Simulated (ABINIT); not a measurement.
# CdO (Monteponite) (Fm-3m) in ABINIT: notebook, part 2 of 2

ABINIT 10.8.3 (patched build).

**4. Single point, LDA**

run.abi reads:

```
pp_dirpath "./"
pseudos "Cd.upf, O.upf"

acell 3*1.0 Angstrom
rprim
     0.0000000000     2.3495000000     2.3495000000
     2.3495000000     0.0000000000     2.3495000000
     2.3495000000     2.3495000000     0.0000000000
ntypat 2
znucl 48 8
natom 2
typat 1 2
xred
     0.0000000000     0.0000000000     0.0000000000
     0.5000000000     0.5000000000     0.5000000000

ecut 47.0

kptopt 1
ngkpt 8 8 8
nshiftk 1
shiftk 0.0 0.0 0.0

ixc 7

nband 17
occopt 3
tsmear 0.05 eV

nstep 100
tolvrs 1.0e-10

iomode 3
prtwf 0
prteig 0
prtebands 0
enunit 2
prtden 1
prtvha 1
prtvclmb 1
prtpot 1
prtelf 1
```

Potentials or basis: PseudoDojo NC SR LDA v0.4 stringent.

Started as:

```console
$ abinit run.abi > log 2>&1
```

run.abo:

```text
.Version 10.8.3 of ABINIT
 Symmetries : space group Fm -3 m (#225); Bravais cF (face-center cubic)
================================================================================
 Values of the parameters that define the memory need of the present run
     intxc =       0    ionmov =       0      iscf =       7    lmnmax =       6
     lnmax =       6     mgfft =      40  mpssoang =       3    mqgrid =    3001
     natom =       2  nloc_mem =       1    nspden =       1   nspinor =       1
    nsppol =       1      nsym =      48    n1xccc =    2501    ntypat =       2
    occopt =       3   xclevel =       1
       mpw =        2720          nfft =       64000          nkpt =          29
================================================================================
================================================================================

--------------------------------------------------------------------------------
------------- Echo of variables that govern the present computation ------------
--------------------------------------------------------------------------------
 -outvars: echo values of preprocessed input variables --------
            acell      1.8897261259E+00  1.8897261259E+00  1.8897261259E+00 Bohr
              amu      1.12411000E+02  1.59994000E+01
             ecut      4.70000000E+01 Hartree
           enunit           2
              ixc           7
         kptrlatt        8    0    0      0    8    0      0    0    8
          kptrlen      5.02318648E+01
            natom           2
            nband          17
            ngfft          40      40      40
             nkpt          29
            nstep         100
             nsym          48
           ntypat           2
           occopt           3
        prtebands           0
           prteig           0
           prtelf           1
           prtpot           1
         prtvclmb           1
           prtvha           1
            prtwf           0
            rprim      0.0000000000E+00  2.3495000000E+00  2.3495000000E+00
                       2.3495000000E+00  0.0000000000E+00  2.3495000000E+00
                       2.3495000000E+00  2.3495000000E+00  0.0000000000E+00
[... 147 lines left out ...]
    2     -0.00000000000000    -0.00000000000000    -0.00000000000000
 frms,max,avg= 0.0000000E+00 0.0000000E+00   0.000E+00  0.000E+00  0.000E+00 h/b

 cartesian forces (eV/Angstrom) at end:
    1     -0.00000000000000    -0.00000000000000    -0.00000000000000
    2     -0.00000000000000    -0.00000000000000    -0.00000000000000
 frms,max,avg= 0.0000000E+00 0.0000000E+00   0.000E+00  0.000E+00  0.000E+00 e/A
 length scales=  1.889726125908  1.889726125908  1.889726125908 bohr
              =  1.000000000000  1.000000000000  1.000000000000 angstroms
 Fermi (or HOMO) energy (hartree) =   0.29230   Average Vxc (hartree)=  -0.46252
 Eigenvalues (hartree) for nkpt=  29  k points:
 kpt#   1, nband= 17, wtk=  0.00195, kpt=  0.0000  0.0000  0.0000 (reduced coord)
  -3.39384   -1.96683   -1.96683   -1.96683   -0.34136    0.04284    0.04284    0.04284
   0.05391    0.05391    0.23554    0.23554    0.23554    0.26841    0.81894    0.90816
   0.90818
      occupation numbers for kpt#   1
   2.00000    2.00000    2.00000    2.00000    2.00000    2.00000    2.00000    2.00000
   2.00000    2.00000    2.00000    2.00000    2.00000    2.00000    0.00000    0.00000
   0.00000
 prteigrs : prtvol=0 or 1, do not print more k-points.

 Fermi (or HOMO) energy (eV) =   7.95397   Average Vxc (eV)= -12.58594
 Eigenvalues (   eV  ) for nkpt=  29  k points:
 kpt#   1, nband= 17, wtk=  0.00195, kpt=  0.0000  0.0000  0.0000 (reduced coord)
 -92.35101  -53.52030  -53.52030  -53.52030   -9.28899    1.16578    1.16578    1.16578
   1.46691    1.46691    6.40950    6.40950    6.40950    7.30386   22.28441   24.71216
  24.71274
 prteigrs : prtvol=0 or 1, do not print more k-points.

--- !EnergyTerms
iteration_state     : {dtset: 1, }
comment             : Components of total free energy in Hartree
kinetic             :  7.26317375536152E+01
hartree             :  4.89168542295307E+01
xc                  : -2.81982394336111E+01
Ewald energy        : -1.27284954889690E+02
psp_core            :  4.39890431711527E+00
local_psp           : -1.63327035670968E+02
non_local_psp       :  1.05494399519864E+00
internal            : -1.91807789898809E+02
'-kT*entropy'       : -3.39849413034425E-05
total_energy        : -1.91807823883750E+02
total_energy_eV     : -5.21935678070183E+03
band_energy         : -1.75127341753380E+01
...

 Cartesian components of stress tensor (hartree/bohr^3)
  sigma(1 1)=  2.20859001E-04  sigma(3 2)=  0.00000000E+00
  sigma(2 2)=  2.20859001E-04  sigma(3 1)=  0.00000000E+00
  sigma(3 3)=  2.20859001E-04  sigma(2 1)=  0.00000000E+00

-Cartesian components of stress tensor (GPa)         [Pressure= -6.4979E+00 GPa]
- sigma(1 1)=  6.49789616E+00  sigma(3 2)=  0.00000000E+00
- sigma(2 2)=  6.49789616E+00  sigma(3 1)=  0.00000000E+00
- sigma(3 3)=  6.49789616E+00  sigma(2 1)=  0.00000000E+00

== END DATASET(S) ==============================================================
================================================================================

 -outvars: echo values of variables after computation  --------
            acell      1.8897261259E+00  1.8897261259E+00  1.8897261259E+00 Bohr
           etotal     -1.9180782388E+02
            fcart     -0.0000000000E+00 -0.0000000000E+00 -0.0000000000E+00
                      -0.0000000000E+00 -0.0000000000E+00 -0.0000000000E+00
            rprim      0.0000000000E+00  2.3495000000E+00  2.3495000000E+00
                       2.3495000000E+00  0.0000000000E+00  2.3495000000E+00
                       2.3495000000E+00  2.3495000000E+00  0.0000000000E+00
           strten      2.2085900126E-04  2.2085900126E-04  2.2085900126E-04
                       0.0000000000E+00  0.0000000000E+00  0.0000000000E+00
           xangst      0.0000000000E+00  0.0000000000E+00  0.0000000000E+00
                       2.3495000000E+00  2.3495000000E+00  2.3495000000E+00
             xred      0.0000000000E+00  0.0000000000E+00  0.0000000000E+00
                       5.0000000000E-01  5.0000000000E-01  5.0000000000E-01
 Calculation completed.
```

What came out:

* Free energy: -5219.3568 eV
* Pressure: -6.5 GPa
* Band gap on the k mesh: none (metal or under the smearing width)
* Valence electrons inside the program's atomic spheres: Cd 17.15; O 6.04

Levels at points of the mesh, in eV from the Fermi level:
```tsv
k point	band 10	band 11	band 12	band 13	band 14	band 15	band 16	band 17
(0.00, 0.00, 0.00)	-6.49	-1.54	-1.54	-1.54	-0.65	14.33	16.76	16.76
(0.50, 0.00, 0.00)	-6.22	-3.98	-0.14	-0.14	4.15	6.99	11.50	11.50
(0.50, 0.50, 0.00)	-5.74	-4.56	-2.52	-2.52	3.50	8.21	11.00	12.92
```

Caveat: this crystal is a semiconductor, whose small gap the functional closes, so the metal is an error of the method.

**5. Overview**

```tsv
level	potentials or basis	cell	cutoff (eV)	fine-grid cutoff	gap on the mesh (eV)
PBE	PseudoDojo NC SR PBE v0.4.1 standard	cell relaxed	1388	-	none
LDA	JTH PAW LDA v2.0	as given	490	979.61 eV	none
LDA	PseudoDojo NC SR LDA v0.4 stringent	as given	1279	-	none
```

Alike in all rows: task single point; no spin polarisation; k mesh 8 × 8 × 8; smearing fermi-dirac 0.05 eV.

Caveats: this crystal is a semiconductor, whose small gap the functional closes, so the metal is an error of the method.

Absolute energies hang on the potentials; compare differences alone.
